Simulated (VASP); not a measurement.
The system is MnPt.

```
CELL_PARAMETERS angstrom
2.83000 0.00000 0.00000
0.00000 2.83000 0.00000
0.00000 0.00000 3.66000
ATOMIC_POSITIONS crystal
Pt 0.50000 0.50000 0.50000
Mn 0.00000 0.00000 0.00000
```

| Item | Value |
| --- | --- |
| Program | VASP 6.6.1 |
| Task | relaxation of cell and atoms |
| Functional | revPBE |
| Dispersion | D3(BJ) |
| Potentials or basis | VASP PAW PBE potentials, release 64 (Pt, Mn_pv) |
| Cutoff | 600 eV |
| k mesh | 9 × 9 × 7 |
| Occupations | fermi-dirac, width 0.05 eV |
| Spin | collinear spin, ferromagnetic start |
| Starting moments | [0.0, 4.0] μB |

At the start: pressure -2.8 GPa; volume 14.66 Å³/atom.

Where does the relaxation end?

Over 7 steps the energy falls by 19.9 meV/atom and the volume is 14.54 Å³/atom (-0.8 %); space group P4/mmm (No. 123, to 0.05 Å); moment 4.42 μB per cell.

The path:
```
step  energy change (eV)  largest force (eV/Å)  pressure (GPa)  volume (Å³)
   1              0.0000                0.0000           -2.85        29.31
   2             -0.0070                0.0000            4.39        28.22
   3             -0.0109                0.0000            1.57        28.62
   4             -0.0230                0.0000            1.29        28.77
   5             -0.0389                0.0000           -0.36        29.15
   6             -0.0397                0.0000            0.21        29.07
   7             -0.0398                0.0000            0.03        29.09
```

Final structure:
```cif
data_structure
_symmetry_space_group_name_H-M 'P 1'
_symmetry_Int_Tables_number 1
_cell_length_a 2.9159
_cell_length_b 2.9159
_cell_length_c 3.4212
_cell_angle_alpha 90.000
_cell_angle_beta 90.000
_cell_angle_gamma 90.000
_cell_volume 29.09
loop_
_atom_site_label
_atom_site_type_symbol
_atom_site_fract_x
_atom_site_fract_y
_atom_site_fract_z
_atom_site_occupancy
Pt1 Pt 0.50000 0.50000 0.50000 1
Mn1 Mn 0.00000 0.00000 0.00000 1
```

Caveat: the PAW data sets were made with another functional, which shifts forces and pressure a little; pairwise dispersion overbinds metals, which lowers pressure and volume.

Timing: the revPBE+D3(BJ) cell relaxation behind this (2 atoms in its input) took 2.2 min (wall time) on one MPI rank of Intel Xeon 6975P-C (Granite Rapids). Command: `mpirun -np 1 vasp_std > vasp.out`. The host was shared with other jobs, which can slow a run.
